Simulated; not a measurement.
input.yaml

```yaml
crystal:
  lattice:
    - [2.9, 0.0, 0.0]
    - [-1.45, 2.511473671, 0.0]
    - [0.0, 0.0, 7.478]
  atoms:
    - { symbol: Re, position: [0.3333333333, 0.6666666667, 0.25] }
    - { symbol: Re, position: [0.6666666667, 0.3333333333, 0.75] }
    - { symbol: B, position: [0.3333333333, 0.6666666667, 0.548] }
    - { symbol: B, position: [0.6666666667, 0.3333333333, 0.048] }
    - { symbol: B, position: [0.3333333333, 0.6666666667, 0.952] }
    - { symbol: B, position: [0.6666666667, 0.3333333333, 0.452] }
basis:
  ecutwfc: 500
kpoints:
  mp_grid: { grid: [12, 12, 6] }
hamiltonian:
  xc: r2scan
scf:
  occupations: { method: gaussian, width: 0.1 }
output:
  forces: true
  stress: true
  eigenvalues: true
relax:
  adjacent_minimum: "off"
  f_tol: 0.01
  max_steps: 40
```

Command:
```bash
dft run input.yaml --threads 2 --pin off --max-ram 5120MiB --backend cpu --events-out ev --progress --plain --runs-dir out
```

Computed with DFT r2SCAN, scalar-relativistic, plane waves, PAW.

Part of what the program printed, abridged:

```
Warning: output.stress: scf.convergence.dr2_threshold = 1e-7 eV (the SCF's general default) is looser than the 6e-10 eV advised for a printed stress (1e-10 eV for each atom of the cell: 6). ...
Pseudopotentials: kind: paw
Pseudopotential: Re, paw, valence charge 15, recommended cutoff 500 eV (meta_gga)
Pseudopotential: B, paw, valence charge 3, recommended cutoff 500 eV (meta_gga)
Functional definition: r2SCAN
Crystal: 6 atoms, lattice volume = 54.464 Å³
Basis set: ecut = 500 eV, 1383 PW (Γ), exchange–correlation on 96×96×240 points (64 copies of the dense FFT grid, shifted against one another)
Bands: 27, of which v1, the nominal top of the filled ones, is band 21 counted from 1 (20 counted from 0)
Symmetry: 24 space group operations
Space group: P63/mmc (ITA 194), of the structure as read, at distance tolerance 3.8e-5 Å
k-points: 76 of 864
Initial density: superposition of atomic densities (neutral atoms: chi_scale 0, normalization atom), corrected by the library's trained network
Initial wavefunctions: pseudopotential atomic-orbital guess
Functional: x = r2scan, c = r2scan; τ floored in thin density (d = 2e-4 eV/Å³)
SCF iter   1: F=—  HF=-22390.432020 eV  |F-HF|=—  |Δ(HF+E_count)|=         —  Δρ=1.19e-2  dr2=5.96e-2  dr2_τ=6.95e-1  ethr=1.77e-3  ⟨swp⟩=5.8  Hψ=9064  notcnv=0  defer=2
SCF iter   2: F=—  HF=-22390.586368 eV  |F-HF|=—  |Δ(HF+E_count)|=   1.54e-1  Δρ=6.19e-3  dr2=8.67e-3  dr2_τ=1.61e-3  ethr=1.42e-4  ⟨swp⟩=2.0  Hψ=4020  notcnv=0  defer=84
SCF iter   3: F=—  HF=-22390.590148 eV  |F-HF|=—  |Δ(HF+E_count)|=   3.78e-3  Δρ=1.89e-3  dr2=7.69e-4  dr2_τ=1.10e-4  ethr=2.06e-5  ⟨swp⟩=2.3  Hψ=3025  notcnv=0  defer=84
SCF iter   4: F=—  HF=-22390.590601 eV  |F-HF|=—  |Δ(HF+E_count)|=   4.54e-4  Δρ=2.62e-4  dr2=1.85e-5  dr2_τ=2.40e-6  ethr=1.83e-6  ⟨swp⟩=2.4  Hψ=3136  notcnv=0  defer=84
SCF iter   5: F=-22390.590619 eV  HF=-22390.590618 eV  |F-HF|=2.46e-7  |Δ(HF+E_count)|=   1.69e-5  Δρ=3.94e-5  dr2=4.90e-7  dr2_τ=6.68e-8  ethr=4.40e-8  ⟨swp⟩=2.0  Hψ=3128  notcnv=0  defer=84
SCF iter   6: F=-22390.590619 eV  HF=-22390.590619 eV  |F-HF|=1.97e-8  |Δ(HF+E_count)|=   3.38e-7  Δρ=9.87e-6  dr2=3.08e-8  dr2_τ=7.38e-9  ethr=1.17e-9  ⟨swp⟩=7.0  Hψ=8398  notcnv=0
SCF 1 converged in 6 iterations: F = -22390.590619 eV  dr2 = 3.08e-8
relax step   1: F+E_penalty+E_count = -22390.59061865 eV  Δ(F+E_penalty+E_count) = +0.000e0 eV  max|allowed force component| = 2.669e-2 eV/Å  Δτ_max = 0.0000 Å  (6 SCF iters, dr2 threshold 2.50e-6 eV, accepted)
Initial density: handed on by an earlier stage of this run
Initial wavefunctions: those handed on with the density
SCF iter   1: F=—  HF=-22390.590668 eV  |F-HF|=—  |Δ(HF+E_count)|=         —  Δρ=1.20e-4  dr2=1.34e-5  dr2_τ=3.80e-6  ethr=3.31e-8  ⟨swp⟩=1.9  Hψ=6118  notcnv=0
SCF iter   2: F=—  HF=-22390.590667 eV  |F-HF|=—  |Δ(HF+E_count)|=   1.62e-6  Δρ=6.44e-5  dr2=3.24e-6  dr2_τ=1.68e-7  ethr=3.19e-8  ⟨swp⟩=1.1  Hψ=2014  notcnv=0
SCF iter   3: F=—  HF=-22390.590666 eV  |F-HF|=—  |Δ(HF+E_count)|=   8.94e-7  Δρ=1.67e-5  dr2=2.75e-7  dr2_τ=5.34e-8  ethr=7.71e-9  ⟨swp⟩=2.3  Hψ=2877  notcnv=0
SCF iter   4: F=-22390.590666 eV  HF=-22390.590666 eV  |F-HF|=1.69e-9  |Δ(HF+E_count)|=   7.38e-8  Δρ=3.16e-6  dr2=3.22e-9  dr2_τ=1.97e-10  ethr=2.38e-10  ⟨swp⟩=7.7  Hψ=7878  notcnv=0
SCF 2 converged in 4 iterations: F = -22390.590666 eV  dr2 = 3.22e-9
relax step   2: F+E_penalty+E_count = -22390.59066584 eV  Δ(F+E_penalty+E_count) = -4.719e-5 eV  max|allowed force component| = 1.086e-2 eV/Å  Δτ_max = 0.0006 Å  (4 SCF iters, accepted)
SCF iter   1: F=—  HF=-22390.590676 eV  |F-HF|=—  |Δ(HF+E_count)|=         —  Δρ=7.98e-5  dr2=6.11e-6  dr2_τ=1.74e-6  ethr=1.50e-7  ⟨swp⟩=2.0  Hψ=4243  notcnv=0
SCF iter   2: F=—  HF=-22390.590676 eV  |F-HF|=—  |Δ(HF+E_count)|=   7.45e-7  Δρ=4.34e-5  dr2=1.56e-6  dr2_τ=6.98e-8  ethr=1.45e-8  ⟨swp⟩=1.0  Hψ=2660  notcnv=0
SCF iter   3: F=-22390.590675 eV  HF=-22390.590675 eV  |F-HF|=6.09e-8  |Δ(HF+E_count)|=   4.17e-7  Δρ=1.00e-5  dr2=9.47e-8  dr2_τ=1.89e-8  ethr=2.38e-10  ⟨swp⟩=6.4  Hψ=9018  notcnv=0
SCF 3 converged in 3 iterations: F = -22390.590675 eV  dr2 = 9.47e-8
relax step   3: F+E_penalty+E_count = -22390.59067516 eV  Δ(F+E_penalty+E_count) = -9.319e-6 eV  max|allowed force component| = 1.793e-4 eV/Å  Δτ_max = 0.0004 Å  (3 SCF iters, accepted)
SCF iter   1: F=—  HF=-22390.590675 eV  |F-HF|=—  |Δ(HF+E_count)|=         —  Δρ=1.00e-5  dr2=9.46e-8  dr2_τ=1.90e-8  ethr=2.25e-10  ⟨swp⟩=1.0  Hψ=8199  notcnv=0
SCF iter   2: F=-22390.590675 eV  HF=-22390.590675 eV  |F-HF|=2.41e-8  |Δ(HF+E_count)|=   1.45e-8  Δρ=6.47e-6  dr2=3.79e-8  dr2_τ=4.15e-10  ethr=2.25e-10  ⟨swp⟩=3.8  Hψ=5513  notcnv=0
SCF 4 converged in 2 iterations: F = -22390.590675 eV  dr2 = 3.79e-8
SCF converged after 2 iterations
Free energy (F): -22390.590675 eV
Harris-Foulkes:  -22390.590675 eV  (|F-HF|=2.41e-8)
Internal energy: -22390.583860 eV  (E = F + TS)
E sigma→0 (E₀):  -22390.587268 eV
Entropy (-TS):   -0.006815 eV (-1.136 meV/atom)
Fermi energy:    18.362385 eV
--- Per-component energies (eV) ---
  E_band       = -222.702790
  E_kinetic    = 1285.058403
  E_local      = -2110.797398  (includes V_loc(G=0)·N_el)
  E_nonlocal   = 140.278356
  E_hartree    = 782.247045
  E_xc         = -902.928557
  E_vxc        = -851.161046  (∫ρ·V_xc dr)
  E_paw        = -17697.897731  (= ΣΔE_a)
  E_vpaw       = -293.962411  (= ΣTr[D̂ρ^β])
  E_aug_tail   = -0.000077  (compensation charges beyond the density's cutoff)
  E_vtau       = 43.386028  (kinetic-family band-sum trace: ∫τ·v_τ [+ j·A + Jᵃ·Aᵃ] dr)
  E_ewald      = -3885.528392
  E_core_change = -1.015509  (= ΣΔE_core)
  E_smearing   = -0.006815  (= −TS)
--- Forces (eV/Å), atoms counted from 1 ---
  atom   1  Re     0.00000000     0.00000000     0.00000000
  atom   2  Re     0.00000000     0.00000000     0.00000000
  atom   3  B      0.00000000     0.00000000    -0.00010867
  atom   4  B      0.00000000     0.00000000    -0.00010867
  atom   5  B      0.00000000     0.00000000     0.00010867
  atom   6  B      0.00000000     0.00000000     0.00010867
--- Stress (GPa, compression-positive) ---
        0.296805       0.000000       0.000000
        0.000000       0.296805       0.000000
        0.000000       0.000000      -1.846713
  P = ⅓ Tr σ = -0.4177 GPa (-4.177 kbar)
--- Band table (eV; the first three rows and the last of 76) ---
  k-point 0: bands = ["-63.7338", "-63.7336", "-25.2022", "-25.1722", "-24.7233", "-24.7233", "-24.7214", "-24.7214", "3.3128", "5.6366", "7.8654", "11.0791", "14.6076", "14.6350", "15.5824", "15.5824", "15.9236", "15.9236", "16.1088", "16.1088", "18.5244", "18.5244", "20.9002", "20.9002", "22.4551", "23.7097", "23.7097"]
  k-point 1: bands = ["-63.7338", "-63.7336", "-25.2002", "-25.1742", "-24.7232", "-24.7232", "-24.7215", "-24.7215", "3.4085", "5.3193", "8.2443", "10.9298", "14.5989", "14.6180", "15.5752", "15.5752", "15.7689", "15.7689", "16.3628", "16.3628", "18.3072", "18.3072", "21.1364", "21.1364", "22.5364", "23.5121", "23.5121"]
  k-point 2: bands = ["-63.7338", "-63.7336", "-25.1947", "-25.1797", "-24.7228", "-24.7228", "-24.7219", "-24.7219", "3.6901", "4.7167", "9.0154", "10.4939", "14.5808", "14.5864", "15.5643", "15.5643", "15.6362", "15.6362", "16.7829", "16.7829", "17.8257", "17.8257", "21.6847", "21.6847", "22.7761", "23.0040", "23.0040"]
  k-point 75: bands = ["-63.6834", "-63.6834", "-25.1739", "-25.1739", "-25.1490", "-25.1490", "-25.0714", "-25.0714", "8.7454", "8.7454", "10.2741", "10.2741", "10.9533", "10.9533", "13.3639", "13.3639", "14.0537", "14.0537", "15.5752", "15.5752", "19.1714", "19.1714", "20.9298", "20.9298", "23.5985", "23.5985", "26.0019"]
--- Relaxed structure (3 steps of the walk, 3 accepted, 0 SCFs on fresh bases) ---
  F+E_penalty+E_count = -22390.59067516 eV   max|allowed force component| = 1.793e-4 eV/Å
  atoms:
    - { symbol: Re, position: [0.33333333, 0.66666666, 0.25] }
    - { symbol: Re, position: [0.66666666, 0.33333333, 0.75] }
    - { symbol: B, position: [0.33333333, 0.66666666, 0.54785816] }
    - { symbol: B, position: [0.66666666, 0.33333333, 0.04785816] }
    - { symbol: B, position: [0.33333333, 0.66666666, 0.95214183] }
    - { symbol: B, position: [0.66666666, 0.33333333, 0.45214183] }
```

The relaxation met its thresholds.

The run took 21 s on 2 threads of Arm Neoverse V1 (shared host), peak memory 0.56 GiB.

Spin–orbit coupling is left out, which can shift energies with elements as heavy as these.